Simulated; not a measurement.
PbI2: the effect of functional

Crystal: PbI2.

```
Pb I
1.0
     4.61494    0.00000    0.00000
    -2.30747    3.99666    0.00000
     0.00000    0.00000    7.06881
Pb I
1 2
Direct
  0.00000 0.00000 0.00000
  0.66667 0.33333 0.73500
  0.33333 0.66667 0.26500
```

The cell isn't the ideal one: volume scaled by 1.04.

Alike in all runs:

```yaml
Program: an electronic-structure code
Task: single point
Potentials_or_basis: all-electron LAPW, scalar-relativistic
Basis_error_allowed: 0.002 eV/atom
k_mesh: 7 × 7 × 4
Occupations: fermi-dirac, width 0.05 eV
Spin: no spin polarisation
```

```tsv
functional	cutoff	gap on the mesh (eV)	pressure (GPa)	largest force (eV/Å)
LDA	158 eV (chosen from the basis error)	2.06	-2.0	0.25
PBEsol	157 eV (chosen from the basis error)	?	?	?
r2SCAN	157 eV (chosen from the basis error)	2.64	0.2	0.07
```

Question: What does the run with functional PBEsol give?

Answer: gap on the mesh 2.15 eV; pressure -0.9 GPa; largest force 0.18 eV/Å.

Caveats: spin-orbit coupling is left out, which as a rule narrows the gap of such compounds by several tenths of an eV; an odd mesh through Γ misses points on the zone boundary, where band edges often lie; this functional lacks dispersion, which binds the layers, so the pressure and a relaxed spacing across them are unreliable (some runs).

Wall times with 3 atoms in the input: PBEsol single point, 16 s; LDA single point, 17 s; r2SCAN single point, 20 s. They ran on 2 threads of AMD EPYC 7R43 (Zen 3). Launch command: `dft run input.yaml --threads 2 --pin off --max-ram 6144MiB --backend cpu --events-out ev --progress --plain --runs-dir out`. Each time covers all that its run computed. The hosts were shared with other jobs. The program was a development build.
